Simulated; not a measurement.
Two states of CrF$_{3}$

```yaml
crystal:
  lattice:
    - [2.29588, 1.32553, 4.34672]
    - [-2.29588, 1.32553, 4.34672]
    - [0.00000, -2.65106, 4.34672]
  atoms:
    - { symbol: Cr, position: [0.00000, 0.00000, 0.00000] }
    - { symbol: Cr, position: [0.50000, 0.50000, 0.50000] }
    - { symbol: F, position: [0.91000, 0.59000, 0.25000] }
    - { symbol: F, position: [0.25000, 0.91000, 0.59000] }
    - { symbol: F, position: [0.59000, 0.25000, 0.91000] }
    - { symbol: F, position: [0.09000, 0.41000, 0.75000] }
    - { symbol: F, position: [0.75000, 0.09000, 0.41000] }
    - { symbol: F, position: [0.41000, 0.75000, 0.09000] }
```

Single point with r2SCAN. Cutoff 500 eV, PAW datasets, 5×5×5 Γ-centred k mesh, fermi-dirac filling (width 0.1 eV).

State A: Cr1 down, Cr2 up (collinear spin). State B: Cr1 up, Cr2 up (collinear spin).

**Question.** Which state is lower, and how do they differ?

**Answer.** State A is lower by 2.4 meV an atom at zero smearing.

```tsv
state	free energy (meV/atom)	largest moment in a small sphere (μB)	net moment (μB/cell)	gap on mesh (eV)	pressure (GPa)	largest force (eV/Å)
A	0.0	2.31	0.00	3.18	15.7	0.30
B	2.4	2.36	6.00	2.68	16.2	0.36
```

Origin: a database entry at a rescaled volume. Caveats: atoms or cell far from equilibrium; an odd or shifted mesh can miss the band edges, so this level's true gap may be smaller.

Run times: of two timed runs behind this (inputs of 8 atoms), the shorter took 83 s of wall time and the longer 4.4 min, on one thread (processor not recorded). The program was a development build.
